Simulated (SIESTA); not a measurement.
# Ti2Sn under changes of volume

One of the cells (17.812 Å³/atom); the others are scaled copies at fixed shape and fractional positions:

```
CELL_PARAMETERS angstrom
4.65300 0.00000 0.00000
-2.32650 4.02962 0.00000
0.00000 0.00000 5.70000
ATOMIC_POSITIONS crystal
Sn 0.66667 0.33333 0.75000
Sn 0.33333 0.66667 0.25000
Ti 0.00000 0.00000 0.50000
Ti 0.00000 0.00000 0.00000
Ti 0.66667 0.33333 0.25000
Ti 0.33333 0.66667 0.75000
```

```yaml
Program: SIESTA 5.4.2
Functional: LDA
Potentials_or_basis: PseudoDojo 0.4 standard (LDA files)
Basis: DZP (energy shift 0.003 Ry; two zetas on semicore shells)
Grid_cutoff: 800 Ry
Energy_shift: 0.003 Ry
k_mesh: 5 × 5 × 4
Occupations: fermi-dirac, width 0.05 eV
Spin: no spin polarisation
```

```tsv
volume (Å³/atom)	energy over the lowest point (meV/atom)	pressure (GPa)
16.744	7.92	4.9
17.100	0.68	1.8
17.456	0.00	-1.0
17.812	5.18	-3.5
18.169	15.67	-5.8
18.525	30.92	-7.8
18.881	?	?
```

Q: What does the run at 18.881 Å³/atom give?

A: Energy over the lowest point 50.41 meV/atom; pressure -9.6 GPa.

Worked out: A Birch-Murnaghan fit of order 3 (a polynomial in V^(-2/3)) to the other rows has its minimum at 17.32 Å³/atom with B0 = V·E''(V) = 134 GPa and B' = 4.2 at fixed shape and positions, which overstates the stiffness. It gives 50.44 meV/atom at 18.881 Å³/atom, against the run's 50.41, and -dE/dV = -9.7 GPa, against -9.6.

Energies are extrapolated to zero smearing.

Caveats: the basis of atomic orbitals isn't converged, which shifts pressures, moduli and gaps.

Run times: 7 timed runs behind this (LDA single point; inputs of 6 atoms) took 2.8 to 3.3 min of wall time each (median 3.1 min), on one thread of Intel Xeon 6975P-C (Granite Rapids). Launch command of the longest: `siesta Ti2Sn.fdf > Ti2Sn.out 2>&1`. The hosts were shared with other jobs.
